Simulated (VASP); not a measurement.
Write the native input for VASP 6.6.1 that does the following.

| Quantity | Value |
| --- | --- |
| Task | single point |
| Functional | PBE |
| Potentials or basis | VASP PAW PBE potentials, release 64 (Ge_d, Se) |
| Cutoff | 520 eV |
| k mesh | 12 × 12 × 12 |
| Occupations | gaussian, width 0.1 eV |
| Spin | no spin polarisation |
| Dipole correction | no |
| Further INCAR settings | ALGO = Fast; EDIFF = 1e-06; NBANDS = 17 |

The structure of GeSe lies in POSCAR:

```
GeSe
1.0
    0.0000000000      2.8084536552      2.8084536552
    2.8084536552      0.0000000000      2.8084536552
    2.8084536552      2.8084536552      0.0000000000
Ge Se
1 1
Direct
   -0.0080115262      0.0080115262      0.0080115262
    0.5000000000      0.5000000000      0.5000000000
```

Measurements of this composition are mostly on another form, of space group No. 62.

The cell isn't the ideal one: one atom moved.

These files were run (other wordings do the same):

INCAR

```
SYSTEM = GeSe
PREC = Accurate
ENCUT = 520
EDIFF = 1E-6
ISMEAR = 0
SIGMA = 0.1
LREAL = .False.
LASPH = .True.
NELM = 100
ALGO = Fast
ISIF = 2
LWAVE = .False.
LCHARG = .True.
GGA = PE
LELF = .True.
LVHAR = .True.
NBANDS = 17
```

KPOINTS

```
Automatic mesh
0
Gamma
  12 12 12
  0 0 0
```

Potentials or basis: VASP PAW PBE potentials, release 64 (Ge_d, Se).

Run with:

```bash
$ cat potpaw_PBE.64/Ge_d/POTCAR potpaw_PBE.64/Se/POTCAR > POTCAR
$ mpirun -np 1 vasp_std > vasp.out
```

Results of the run:

```json
{"Pressure": "1.4 GPa", "Largest force": "0.043 eV/Å", "Band gap on the k mesh": "0.20 eV, direct"}
```

Run time: 73 s on 1 thread of AMD EPYC 9R45 (Zen 5), on a shared host, peak memory 0.22 GiB.
